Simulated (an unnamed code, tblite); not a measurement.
# Ca₃AsBr₃ with GFN1-xTB from a Python script

These are simulated results from tblite 0.8.0, not measurements. The cell began as a database structure and was relaxed with r2SCAN in plane waves (unnamed code). It may be hypothetical. All runs are without spin polarisation.

The symmetry is Pm-3m (No. 221, cubic); a = 5.922 Å in the conventional setting, 29.66 Å³ an atom. Around Ca lie 2 As at 2.96 Å and 4 Br at 2.96 Å; around As lie 6 Ca at 2.96 Å; around Br lie 4 Ca at 2.96 Å.

tblite solves periodic systems at the zone centre alone, so the script builds a cluster of 2×2×2 conventional cells (56 atoms), which folds in a coarse mesh of k points.

run.py reads:

```python
import json
from ase import Atoms
from ase.build import make_supercell
from ase.units import Bohr, GPa, Hartree
from tblite.interface import Calculator

atoms = Atoms(['Ca', 'Ca', 'Ca', 'As', 'Br', 'Br', 'Br'],
              cell=[[5.92158596, 0.0, 0.0], [0.0, 5.92158596, 0.0], [0.0, 0.0, 5.92158596]],
              scaled_positions=[[0.5, 0.0, 0.0], [0.0, 0.5, 0.0], [0.0, 0.0, 0.5], [0.0, 0.0, 0.0], [0.0, 0.5, 0.5], [0.5, 0.0, 0.5], [0.5, 0.5, 0.0]],
              pbc=True)
cluster = make_supercell(atoms, [[2, 0, 0], [0, 2, 0], [0, 0, 2]])
calc = Calculator('GFN1-xTB', cluster.numbers, cluster.positions / Bohr, lattice=cluster.cell[:] / Bohr, periodic=cluster.pbc)
calc.set('temperature', 0.02 / Hartree)
calc.set('max-iter', 150)
res = calc.singlepoint()
levels = res.get('orbital-energies') * Hartree
nv = round(res.get('orbital-occupations').sum() / 2)
cells = len(cluster) // len(atoms)
out = {'energy_per_cell': res.get('energy') * Hartree / cells, 'homo': levels[nv - 1], 'lumo': levels[nv],
       'stress': (-res.get('virial') * Hartree / cluster.get_volume() / GPa).tolist(), 'charges': res.get('charges')[:len(atoms)].tolist(), 'electrons': 2 * nv / cells}
json.dump(out, open('results.json', 'w'))
for key, value in out.items():
    print(key, value)
```

Command: `python run.py`.

Output:

```
------------------------------------------------------------
  cycle        total energy    energy error   density error
------------------------------------------------------------
      1     -114.7845735143  -1.1455663E+02   7.7654601E-01
      2      138.7929443267   2.5357752E+02   2.2392408E+00
      3     -121.9365951462  -2.6072954E+02   4.4961565E-01
      4     -116.1195589580   5.8170362E+00   5.9084538E-01
      5     -118.5610380650  -2.4414791E+00   4.2181299E-01
      6     -128.4026708942  -9.8416328E+00   1.5370019E-01
      7     -128.8643156098  -4.6164472E-01   1.0980833E-01
      8     -128.9084563905  -4.4140781E-02   9.6107260E-02
      9     -129.0551827007  -1.4672631E-01   2.9231697E-02
     10     -129.0783523185  -2.3169618E-02   1.5429703E-02
     11     -129.0821937453  -3.8414268E-03   1.1341565E-02
     12     -129.0868798247  -4.6860794E-03   5.3302024E-03
     13     -129.0869761381  -9.6313412E-05   3.9996653E-03
     14     -129.0870386421  -6.2503952E-05   2.1134506E-03
     15     -129.0871542280  -1.1558592E-04   9.2855344E-04
     16     -129.0871735153  -1.9287330E-05   5.8148684E-04
     17     -129.0871850836  -1.1568313E-05   1.9067167E-04
     18     -129.0871864349  -1.3512708E-06   6.9285210E-05
     19     -129.0871866156  -1.8066288E-07   7.8603061E-06
------------------------------------------------------------

energy_per_cell -439.080158224518
homo -11.280455490503451
lumo -11.280455490470032
stress [[-3.195282661029045, -5.271346595199915e-06, -5.271353037961489e-06], [-5.271346595165139e-06, -3.1952826615240246, -5.271343937159332e-06], [-5.271353037968516e-06, -5.271343937132967e-06, -3.195282661026303]]
charges [0.016338708845021088, 0.016338797221170154, 0.016338696399430752, 0.05253741747794799, -0.033889047952496545, -0.03388903368510777, -0.03388904997801953]
electrons 32.0
```

The cycle table is in hartree for the whole cluster, and the lines after it are in eV (the energy for one cell). The printed stress is in GPa and positive in compression, and the pressure is its mean diagonal.

GFN1-xTB gives no gap at the points read. On the same cell, plane-wave PBE (unnamed code, 4×4×4 k points and the special points) gives a gap of 1.64 eV and r2SCAN a gap of 2.01 eV; on shared hosts these took about 8.7 and 22 core-seconds on the 7-atom cell. Semilocal gaps usually lie below measured ones. This method closes a gap that PBE finds, a failure in kind.

The same script was run on cells scaled at fixed shape and fractional coordinates:

```csv
volume (Å³/atom),energy (meV/atom),"pressure (GPa, positive in compression)",gap (eV)
26.10,-30.3,1.13,0.00
27.88,-26.9,-1.52,0.00
29.66,0.0,-3.20,0.00
31.44,41.9,-4.27,0.00
33.22,93.0,-4.85,0.00
```

A Birch-Murnaghan fit puts the minimum at 26.76 Å³/atom, 9.8 % below the given cell, with a bulk modulus of 41.6 GPa at fixed shape.

xTB was fitted mostly to molecules, and a small cluster samples few k points, so gaps, pressures and kinks along a curve can be far from a solid's.

Spin-orbit coupling is left out.
